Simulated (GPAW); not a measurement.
# SiO2 (P4_2/mnm) in GPAW: a series of runs, part 2 of 4

GPAW 26.7.0. The steps go on from the part before.

### 3 Relaxation of cell and atoms, PBEsol, target pressure 2 GPa, at which the enthalpy is minimised

run.py

```python
from ase import Atoms
from ase.filters import FrechetCellFilter
from ase.io import write
from ase.optimize import BFGS
from ase.units import GPa
from gpaw import GPAW, PW, setup_paths

setup_paths.insert(0, '.')

atoms = Atoms(['Si', 'Si', 'O', 'O', 'O', 'O'],
              cell=[[4.233169, 0.0, 0.0],
                    [0.0, 4.233169, 0.0],
                    [0.0, 0.0, 2.693495]],
              scaled_positions=[[0.0, 0.0, 0.0],
                                [0.5, 0.5, 0.5],
                                [0.806839, 0.193161, 0.5],
                                [0.306839, 0.306839, 0.0],
                                [0.193161, 0.806839, 0.5],
                                [0.693161, 0.693161, 0.0]],
              pbc=True)

calc = GPAW(mode=PW(800),
            xc='PBEsol',
            kpts={'size': (4, 4, 7), 'gamma': True},
            occupations={'name': 'fermi-dirac', 'width': 0.05},
            nbands=30,
            convergence={'density': 1e-05, 'forces': 0.0001},
            maxiter=150,
            txt='gpaw.txt')
atoms.calc = calc
opt = BFGS(FrechetCellFilter(atoms, scalar_pressure=2 * GPa), trajectory='relax.traj', logfile='-')
done = opt.run(fmax=0.02, steps=60)
calc.write('gs.gpw')
write('result.traj', atoms)
print('Converged:', done)
print('Cell:', atoms.cell.cellpar().round(4))
print('Volume:', round(atoms.get_volume(), 4))
print(atoms.get_scaled_positions().round(5))
```

Potentials or basis: PAW data sets generated in the run's folder for this functional, pw.

Started as:

```sh
$ gpaw-setup -f PBEsol O Si
$ OMP_NUM_THREADS=1 python run.py
```

gpaw.txt:

```text
__  _  _
 | _ |_)|_||  |
 |__||  | ||/\| - 26.7.0

Input parameters:
  mode=PW(ecut=800.0),
  convergence={'density': 1e-05, 'forces': 0.0001},
  kpts=MonkhorstPack(size=(4, 4, 7), gamma=True),
  maxiter=150,
  nbands=30,
  occupations=Occupations(name='fermi-dirac', width=0.05),
  xc=XC(name='PBEsol')

Diagonalizing LCAO Hamiltonian
Converting LCAO to pw mode
    .---------.
   /|         |
  / |O        |
 *  .--Si-----.
 | /      O  /
 |/  O      /
 Si--------*

Atoms  # Å, Bohr magnetons
|   | symbol |        x |        y |        z |    initial magnetic moments |
|---|--------|----------|----------|----------|-----------------------------|
| 0 |     Si | 0.000000 | 0.000000 | 0.000000 | ( 0.0000,  0.0000,  0.0000) |
| 1 |     Si | 2.116585 | 2.116585 | 1.346747 | ( 0.0000,  0.0000,  0.0000) |
| 2 |      O | 3.415486 | 0.817683 | 1.346747 | ( 0.0000,  0.0000,  0.0000) |
| 3 |      O | 1.298901 | 1.298901 | 0.000000 | ( 0.0000,  0.0000,  0.0000) |
| 4 |      O | 0.817683 | 3.415486 | 1.346747 | ( 0.0000,  0.0000,  0.0000) |
| 5 |      O | 2.934268 | 2.934268 | 0.000000 | ( 0.0000,  0.0000,  0.0000) |

Unit cell  # Å
| periodic |        x |        y |        z |  lengths |    angles |
|----------|----------|----------|----------|----------|-----------|
|      yes | 4.233169 | 0.000000 | 0.000000 | 4.233169 | 90.000000 |
|      yes | 0.000000 | 4.233169 | 0.000000 | 4.233169 | 90.000000 |
|      yes | 0.000000 | 0.000000 | 2.693495 | 2.693495 | 90.000000 |

Number of symmetries: 8
Symmetry operations  # r_c * U_cc + t_c -> r_c
|   | kind |            matrix            |
|---|------|------------------------------|
| 0 |  E   |  1, 0, 0,  0, 1, 0,  0, 0, 1 |
| 1 |  σ   |  1, 0, 0,  0, 1, 0,  0, 0,-1 |
| 2 |  σ   |  0, 1, 0,  1, 0, 0,  0, 0, 1 |
| 3 |  C2  |  0, 1, 0,  1, 0, 0,  0, 0,-1 |
| 4 |  σ   |  0,-1, 0, -1, 0, 0,  0, 0, 1 |
| 5 |  C2  |  0,-1, 0, -1, 0, 0,  0, 0,-1 |
| 6 |  C2  | -1, 0, 0,  0,-1, 0,  0, 0, 1 |
| 7 |  i   | -1, 0, 0,  0,-1, 0,  0, 0,-1 |
[... 215 lines left out ...]
           O
              Si
                O
           O
       Si

Atoms  # Å, Bohr magnetons
|   | symbol |         x |        y |        z |    initial magnetic moments |
|---|--------|-----------|----------|----------|-----------------------------|
| 0 |     Si | -0.000000 | 0.000000 | 0.000000 | ( 0.0000,  0.0000,  0.0000) |
| 1 |     Si |  2.115289 | 2.115289 | 1.346072 | ( 0.0000,  0.0000,  0.0000) |
| 2 |      O |  3.412792 | 0.817785 | 1.346072 | ( 0.0000,  0.0000,  0.0000) |
| 3 |      O |  1.297504 | 1.297504 | 0.000000 | ( 0.0000,  0.0000,  0.0000) |
| 4 |      O |  0.817785 | 3.412792 | 1.346072 | ( 0.0000,  0.0000,  0.0000) |
| 5 |      O |  2.933074 | 2.933074 | 0.000000 | ( 0.0000,  0.0000,  0.0000) |

Unit cell  # Å
| periodic |         x |         y |        z |  lengths |    angles |
|----------|-----------|-----------|----------|----------|-----------|
|      yes |  4.230577 | -0.000000 | 0.000000 | 4.230577 | 90.000000 |
|      yes | -0.000000 |  4.230577 | 0.000000 | 4.230577 | 90.000000 |
|      yes |  0.000000 |  0.000000 | 2.692144 | 2.692144 | 90.000000 |

Number of symmetries: 8
Symmetry operations  # r_c * U_cc + t_c -> r_c
|   | kind |            matrix            |
|---|------|------------------------------|
| 0 |  E   |  1, 0, 0,  0, 1, 0,  0, 0, 1 |
| 1 |  σ   |  1, 0, 0,  0, 1, 0,  0, 0,-1 |
[... 737 lines left out ...]
| 0 |  E   |  1, 0, 0,  0, 1, 0,  0, 0, 1 |
| 1 |  σ   |  1, 0, 0,  0, 1, 0,  0, 0,-1 |
| 2 |  σ   |  0, 1, 0,  1, 0, 0,  0, 0, 1 |
| 3 |  C2  |  0, 1, 0,  1, 0, 0,  0, 0,-1 |
| 4 |  σ   |  0,-1, 0, -1, 0, 0,  0, 0, 1 |
| 5 |  C2  |  0,-1, 0, -1, 0, 0,  0, 0,-1 |
| 6 |  C2  | -1, 0, 0,  0,-1, 0,  0, 0, 1 |
| 7 |  i   | -1, 0, 0,  0,-1, 0,  0, 0,-1 |
[... 212 lines left out ...]
            O
              Si
                O
           O
       Si

Atoms  # Å, Bohr magnetons
|   | symbol |        x |        y |         z |    initial magnetic moments |
|---|--------|----------|----------|-----------|-----------------------------|
| 0 |     Si | 0.000000 | 0.000000 |  0.000000 | ( 0.0000,  0.0000,  0.0000) |
| 1 |     Si | 2.101260 | 2.101260 |  1.341834 | ( 0.0000,  0.0000,  0.0000) |
| 2 |      O | 3.387137 | 0.815384 |  1.341834 | ( 0.0000,  0.0000,  0.0000) |
| 3 |      O | 1.285875 | 1.285875 | -0.000000 | ( 0.0000,  0.0000,  0.0000) |
| 4 |      O | 0.815384 | 3.387137 |  1.341834 | ( 0.0000,  0.0000,  0.0000) |
| 5 |      O | 2.916646 | 2.916646 | -0.000000 | ( 0.0000,  0.0000,  0.0000) |

Unit cell  # Å
| periodic |         x |        y |         z |  lengths |    angles |
|----------|-----------|----------|-----------|----------|-----------|
|      yes |  4.202521 | 0.000000 |  0.000000 | 4.202521 | 90.000000 |
|      yes |  0.000000 | 4.202521 | -0.000000 | 4.202521 | 90.000000 |
|      yes | -0.000000 | 0.000000 |  2.683668 | 2.683668 | 89.999997 |

Number of symmetries: 8
Symmetry operations  # r_c * U_cc + t_c -> r_c
|   | kind |            matrix            |
|---|------|------------------------------|
| 0 |  E   |  1, 0, 0,  0, 1, 0,  0, 0, 1 |
| 1 |  σ   |  1, 0, 0,  0, 1, 0,  0, 0,-1 |
| 2 |  σ   |  0, 1, 0,  1, 0, 0,  0, 0, 1 |
| 3 |  C2  |  0, 1, 0,  1, 0, 0,  0, 0,-1 |
| 4 |  σ   |  0,-1, 0, -1, 0, 0,  0, 0, 1 |
| 5 |  C2  |  0,-1, 0, -1, 0, 0,  0, 0,-1 |
| 6 |  C2  | -1, 0, 0,  0,-1, 0,  0, 0, 1 |
| 7 |  i   | -1, 0, 0,  0,-1, 0,  0, 0,-1 |
[... 211 lines left out ...]
            O
              Si
                O
           O
       Si

Atoms  # Å, Bohr magnetons
|   | symbol |         x |        y |         z |    initial magnetic moments |
|---|--------|-----------|----------|-----------|-----------------------------|
| 0 |     Si | -0.000000 | 0.000000 |  0.000000 | ( 0.0000,  0.0000,  0.0000) |
| 1 |     Si |  2.099367 | 2.099367 |  1.343842 | ( 0.0000,  0.0000,  0.0000) |
| 2 |      O |  3.383727 | 0.815008 |  1.343842 | ( 0.0000,  0.0000,  0.0000) |
| 3 |      O |  1.284360 | 1.284360 | -0.000000 | ( 0.0000,  0.0000,  0.0000) |
| 4 |      O |  0.815008 | 3.383727 |  1.343842 | ( 0.0000,  0.0000,  0.0000) |
| 5 |      O |  2.914375 | 2.914375 | -0.000000 | ( 0.0000,  0.0000,  0.0000) |

Unit cell  # Å
| periodic |         x |         y |         z |  lengths |    angles |
|----------|-----------|-----------|-----------|----------|-----------|
|      yes |  4.198734 | -0.000000 |  0.000000 | 4.198734 | 90.000000 |
|      yes | -0.000000 |  4.198734 | -0.000000 | 4.198734 | 90.000000 |
|      yes | -0.000000 |  0.000000 |  2.687684 | 2.687684 | 90.000001 |

Number of symmetries: 8
Symmetry operations  # r_c * U_cc + t_c -> r_c
|   | kind |            matrix            |
|---|------|------------------------------|
| 0 |  E   |  1, 0, 0,  0, 1, 0,  0, 0, 1 |
| 1 |  σ   |  1, 0, 0,  0, 1, 0,  0, 0,-1 |
| 2 |  σ   |  0, 1, 0,  1, 0, 0,  0, 0, 1 |
| 3 |  C2  |  0, 1, 0,  1, 0, 0,  0, 0,-1 |
| 4 |  σ   |  0,-1, 0, -1, 0, 0,  0, 0, 1 |
| 5 |  C2  |  0,-1, 0, -1, 0, 0,  0, 0,-1 |
| 6 |  C2  | -1, 0, 0,  0,-1, 0,  0, 0, 1 |
| 7 |  i   | -1, 0, 0,  0,-1, 0,  0, 0,-1 |
[... 212 lines left out ...]
            O
              Si
                O
           O
       Si

Atoms  # Å, Bohr magnetons
|   | symbol |         x |        y |         z |    initial magnetic moments |
|---|--------|-----------|----------|-----------|-----------------------------|
| 0 |     Si | -0.000000 | 0.000000 |  0.000000 | ( 0.0000,  0.0000,  0.0000) |
| 1 |     Si |  2.098794 | 2.098794 |  1.344623 | ( 0.0000,  0.0000,  0.0000) |
| 2 |      O |  3.382227 | 0.815362 |  1.344623 | ( 0.0000,  0.0000,  0.0000) |
| 3 |      O |  1.283433 | 1.283433 | -0.000000 | ( 0.0000,  0.0000,  0.0000) |
| 4 |      O |  0.815362 | 3.382227 |  1.344623 | ( 0.0000,  0.0000,  0.0000) |
| 5 |      O |  2.914156 | 2.914156 | -0.000000 | ( 0.0000,  0.0000,  0.0000) |

Unit cell  # Å
| periodic |         x |         y |         z |  lengths |    angles |
|----------|-----------|-----------|-----------|----------|-----------|
|      yes |  4.197589 | -0.000000 |  0.000000 | 4.197589 | 90.000000 |
|      yes | -0.000000 |  4.197589 | -0.000000 | 4.197589 | 90.000000 |
|      yes | -0.000000 |  0.000000 |  2.689246 | 2.689246 | 90.000002 |

Number of symmetries: 8
Symmetry operations  # r_c * U_cc + t_c -> r_c
|   | kind |            matrix            |
|---|------|------------------------------|
| 0 |  E   |  1, 0, 0,  0, 1, 0,  0, 0, 1 |
| 1 |  σ   |  1, 0, 0,  0, 1, 0,  0, 0,-1 |
| 2 |  σ   |  0, 1, 0,  1, 0, 0,  0, 0, 1 |
| 3 |  C2  |  0, 1, 0,  1, 0, 0,  0, 0,-1 |
| 4 |  σ   |  0,-1, 0, -1, 0, 0,  0, 0, 1 |
| 5 |  C2  |  0,-1, 0, -1, 0, 0,  0, 0,-1 |
| 6 |  C2  | -1, 0, 0,  0,-1, 0,  0, 0, 1 |
| 7 |  i   | -1, 0, 0,  0,-1, 0,  0, 0,-1 |
[... 200 lines left out ...]
Forces  # eV/Ang
|        x |        y |        z |
|----------|----------|----------|
|  0.00000 |  0.00000 |  0.00000 |  # Si   0
|  0.00000 |  0.00000 |  0.00000 |  # Si   1
| -0.01233 |  0.01233 | -0.00000 |  # O    2
| -0.01234 | -0.01234 |  0.00000 |  # O    3
|  0.01233 | -0.01233 |  0.00000 |  # O    4
|  0.01234 |  0.01234 | -0.00000 |  # O    5

# Writing to gs.gpw (mode='')
```

What came out:

| Property | Result |
| --- | --- |
| Free energy | -49.4973 eV |
| Relaxed volume | 7.90 Å³/atom |
| Relaxed cell | a = 4.198 Å, b = 4.198 Å, c = 2.689 Å, α = 90.00°, β = 90.00°, γ = 90.00° |
| Space group after relaxing (to 0.05 Å) | P4_2/mnm (No. 136) |
| Energy change on relaxing (the enthalpy is what falls) | -0.5 meV/atom |
| Ionic steps | 8 |
| Pressure after relaxing | 2.1 GPa |
| Largest force after relaxing | 0.017 eV/Å |
| Band gap on the k mesh | 5.27 eV, direct |

Forces on the atoms (eV/Å):
```
Si   0.000  0.000  0.000
Si   0.000  0.000  0.000
O   -0.012  0.012  0.000
O   -0.012 -0.012  0.000
O    0.012 -0.012  0.000
O    0.012  0.012  0.000
```

The path:
```tsv
step	energy change (eV)	largest force (eV/Å)	pressure (GPa)	volume (Å³)
1	0.0000	0.0597	-2.81	48.27
2	-0.0014	0.0460	-2.37	48.18
3	-0.0019	0.0482	1.93	47.43
4	-0.0022	0.0253	1.98	47.43
5	-0.0022	0.0329	2.24	47.40
6	-0.0023	0.0426	2.27	47.40
7	-0.0026	0.0402	2.21	47.38
8	-0.0027	0.0175	2.09	47.38
```

Final structure:
```cif
data_structure
_symmetry_space_group_name_H-M 'P 1'
_symmetry_Int_Tables_number 1
_cell_length_a 4.1976
_cell_length_b 4.1976
_cell_length_c 2.6892
_cell_angle_alpha 90.000
_cell_angle_beta 90.000
_cell_angle_gamma 90.000
_cell_volume 47.38
loop_
_atom_site_label
_atom_site_type_symbol
_atom_site_fract_x
_atom_site_fract_y
_atom_site_fract_z
_atom_site_occupancy
Si1 Si 0.00000 0.00000 0.00000 1
Si2 Si 0.50000 0.50000 0.50000 1
O1 O 0.80575 0.19425 0.50000 1
O2 O 0.30575 0.30575 0.00000 1
O3 O 0.19425 0.80575 0.50000 1
O4 O 0.69425 0.69425 0.00000 1
```

Levels at points of the mesh, in eV from the valence-band top:
| k point | band 13 | band 14 | band 15 | band 16 | band 17 | band 18 | band 19 | band 20 |
| --- | --- | --- | --- | --- | --- | --- | --- | --- |
| (0.00, 0.00, 0.00) | -2.48 | -0.85 | -0.85 | 0.00 | 5.27 | 6.41 | 8.19 | 8.19 |
| (0.50, 0.00, 0.00) | -2.66 | -2.66 | -1.05 | -1.05 | 7.43 | 7.43 | 8.78 | 8.78 |
| (0.50, 0.50, 0.00) | -2.67 | -2.67 | -2.25 | -2.25 | 7.12 | 7.12 | 9.77 | 9.77 |

Caveat: the real-space grid changes only in steps as the cell moves. As with any semilocal functional, this PBEsol gap is likely too small.

(Continued in part 3 of 4.)
